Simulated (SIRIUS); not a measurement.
# LuN: equation of state with PBEsol

Crystal: LuN.

```xyz
2
Lattice="0.0000 2.3830 2.3830 2.3830 0.0000 2.3830 2.3830 2.3830 0.0000" Properties=species:S:1:pos:R:3 pbc="T T T"
Lu    0.0000    0.0000    0.0000
N     2.3830    2.3830    2.3830
```

```yaml
Program: SIRIUS 7.12.0
Task: equation of state
Functional: PBEsol
Potentials_or_basis: all-electron FP-LAPW
Cutoff: 261 eV
Basis: apw+lo standard
k_mesh: 10 × 10 × 10
Occupations: fermi-dirac, width 0.05 eV
Spin: no spin polarisation
```

```json
{
 "Equilibrium volume": "12.99 Å³/atom",
 "Bulk modulus": "183 GPa",
 "Pressure derivative of the bulk modulus": "4.0"
}
```

Energy against volume, from the lowest point:
| volume (Å³/atom) | energy (meV/atom) |
| --- | --- |
| 12.720 | 3.27 |
| 12.991 | 0.00 |
| 13.262 | 3.12 |
| 13.532 | 11.98 |
| 13.803 | 26.25 |
| 14.074 | 45.08 |
| 14.344 | 68.18 |

All runs of the series together: 23 min on 1 thread of Arm Neoverse V2, with other jobs on the host.

The run has no spin-orbit coupling, so splittings on Lu are missing.
